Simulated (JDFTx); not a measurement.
A run of JDFTx 1.7.0 (patched build) is set up as follows.

File SnS2.in:

```
lattice \
    6.8767133675    -3.4383566838     0.0000000000 \
    0.0000000000     5.9554084709     0.0000000000 \
    0.0000000000     0.0000000000    11.0889128993
coords-type Lattice
ion Sn     0.0000000000     0.0000000000     0.0000000000 1
ion S      0.6666666667     0.3333333333     0.7500000000 1
ion S      0.3333333333     0.6666666667     0.2500000000 1

ion-species pseudo/Sn.upf
ion-species pseudo/S.upf
elec-cutoff 36 288
elec-ex-corr lda-PW
kpoint-folding 8 8 5
elec-smearing Fermi 0.0018374661
elec-n-bands 19
electronic-SCF nIterations 100 energyDiffThreshold 1e-09
electronic-minimize nIterations 30 energyDiffThreshold 1e-7
converge-empty-states yes
forces-output-coords Cartesian

dump-name run.$VAR
dump End Ecomponents EigStats BandEigs Kpoints Forces Stress ElecDensity
```

Potentials or basis: PseudoDojo-SR-LDA-0.4.1-standard with smoothed tails.

Command:

```bash
$ jdftx -c 1 -i SnS2.in -o SnS2.out
```

(1) Estimate the Loewdin charges.

(2) Predict the largest force.

(3) Predict the pressure.

## Answers

(1) Sn +0.72; S -0.29 e.

(2) 0.021 eV/Å.

(3) -0.6 GPa.

Run time: the LDA single point behind this (3 atoms in its input) needed 3 min (wall time) on one thread of Arm Neoverse V2. The host was shared, so the time is rough.
